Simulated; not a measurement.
TiSi under changes of volume

One of the cells (14.684 Å³/atom); the others are scaled copies at fixed shape and fractional positions:

```
CELL_PARAMETERS angstrom
3.79895 0.00000 0.00000
0.00000 1.80670 2.13948
0.00000 -1.80670 2.13948
ATOMIC_POSITIONS crystal
Ti 0.00000 0.04484 0.04484
Si 0.50000 0.55666 0.55666
```

The cell comes from a database or a generator and needn't be the stable form of this composition.

```yaml
Program: an electronic-structure code
Functional: LDA
Potentials_or_basis: all-electron LAPW, scalar-relativistic
Cutoff: 237 eV (chosen from the basis error)
Basis_error_allowed: 0.001 eV/atom
k_mesh: 7 × 10 × 10
Occupations: fermi-dirac, width 0.05 eV
Spin: no spin polarisation
```

```tsv
volume (Å³/atom)	energy over the lowest point (meV/atom)	pressure (GPa)	largest force (eV/Å)
13.803	0.00	0.6	0.050
14.097	1.90	-2.6	0.045
14.391	9.28	-5.4	0.039
14.684	?	?	?
14.978	38.46	-10.3	0.027
15.272	59.30	-12.4	0.021
15.566	83.74	-14.2	0.015
```

What does the run at 14.684 Å³/atom give?

Energy over the lowest point 21.64 meV/atom; pressure -8.0 GPa; largest force 0.033 eV/Å.

Worked out: A Birch-Murnaghan fit of order 3 (a polynomial in V^(-2/3)) to the other rows has its minimum at 13.86 Å³/atom with B0 = V·E''(V) = 155 GPa and B' = 4.1 at fixed shape and positions, which overstates the stiffness. It gives 21.63 meV/atom at 14.684 Å³/atom, against the run's 21.64, and -dE/dV = -8.0 GPa, against -8.0.

Energies are extrapolated to zero smearing.

Run times: 7 timed runs behind this (LDA single point; inputs of 2 atoms) took 58 s to 1.9 min of wall time each (median 1.7 min), on one thread of Intel Xeon at 2.5 GHz (Skylake/Cascade Lake). Launch command: `dft run input.yaml --threads 1 --pin off --max-ram 3072MiB --backend cpu --events-out ev --progress --plain --runs-dir out`. The hosts were shared, and the program was a development build.
